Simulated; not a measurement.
# SnP: properties at the relaxed cell

One table from this session's results is given with a row withheld; the runs are named, their logs left out.

Computed with an electronic-structure code (DFT r2SCAN, scalar-relativistic, plane waves, PAW, unless a step's input says otherwise).

1 further run of the same task is left out (set aside as unsound or not needed).

## Starting point

Symmetry: Fm-3m, No. 225, cubic system. The conventional cell has a = 5.551 Å, b = 5.551 Å, c = 5.551 Å, α = 90.00°, β = 90.00°, γ = 90.00°. Around Sn (site symmetry m-3m) lie 6 P at 2.78 Å. Around P (site symmetry m-3m) lie 6 Sn at 2.78 Å.

Coordinates:

```cif
data_structure
_symmetry_space_group_name_H-M 'P 1'
_symmetry_Int_Tables_number 1
_cell_length_a 3.9249
_cell_length_b 3.9249
_cell_length_c 3.9249
_cell_angle_alpha 60.000
_cell_angle_beta 60.000
_cell_angle_gamma 60.000
_cell_volume 42.75
loop_
_atom_site_label
_atom_site_type_symbol
_atom_site_fract_x
_atom_site_fract_y
_atom_site_fract_z
_atom_site_occupancy
Sn1 Sn 0.50000 0.50000 0.50000 1
P1 P 0.00000 0.00000 0.00000 1
```

It goes back to an entry of the Materials Project, which need not be the stable form.

It is the result of an earlier relaxation at this level (volume 21.38 Å³/atom; gap on the mesh: none (metal)).

The first run:

File input.yaml:

```yaml
crystal:
  lattice:
    - [0.0, 2.7753304429, 2.7753304429]
    - [2.7753304429, 0.0, 2.7753304429]
    - [2.7753304429, 2.7753304429, 0.0]
  atoms:
    - { symbol: Sn, position: [0.5, 0.5, 0.5] }
    - { symbol: P, position: [0.0, 0.0, 0.0] }
basis:
  ecutwfc: 500
kpoints:
  mp_grid: { grid: [14, 14, 14] }
  band_path:
    path:
      - [[0.0, 0.0, 0.0], [0.5, 0.0, 0.5], [0.625, 0.25, 0.625]]
      - [[0.375, 0.375, 0.75], [0.0, 0.0, 0.0], [0.5, 0.5, 0.5], [0.5, 0.25, 0.75], [0.5, 0.0, 0.5]]
    npoints: 14
hamiltonian:
  xc: r2scan
scf:
  occupations: { method: gaussian, width: 0.1 }
output:
  forces: true
  stress: true
  eigenvalues: true
  populations: true
  dos: { projected: true, de: 0.02, nscf_kmesh: { grid: [21, 21, 21] } }
  bader: true
```

Among the steps run: Electronic structure at the relaxed geometry; The cell scaled to 0.97 of its volume; Point at V/V0 = 1.03; Volume × 0.94; The cell scaled to 1.06 of its volume.

One of the session's tables, all rows but one given; the rest of the session is left out.

It belongs to the step «Fit of the equation of state». 

| volume (Å³/atom) | energy above the lowest point (meV/atom) | pressure (GPa) |
| --- | --- | --- |
| 20.094 | 22.2 | 5.87 |
| 20.736 | ? | ? |
| 21.377 | 0.0 | 0.00 |
| 22.018 | 4.7 | -2.28 |
| 22.659 | 17.8 | -4.18 |

**Question.** Estimate the row for volume (Å³/atom) = 20.736.

Worked estimate for «energy above the lowest point (meV/atom)». A straight line through the neighbours (20.094, 22.2) and (21.377, 0.0) gives 22.2 + (0.0 − 22.2) × (20.736 − 20.094) / (21.377 − 20.094) = 11.1; a parabola fitted to 3 rows on both sides gives 5.8.

**Answer.** energy above the lowest point (meV/atom): 5.3; pressure (GPa): 2.69. In «energy above the lowest point (meV/atom)» the line misses by +5.8 and the parabola by +0.5.

Wall time of the runs with 2 atoms in the input, where recorded: r2SCAN single point (5 runs), 6.4 to 25 s each; r2SCAN cell relaxation, 27 s. They ran on one thread (processor not recorded). Each time covers all that its run computed. The program was a development build.
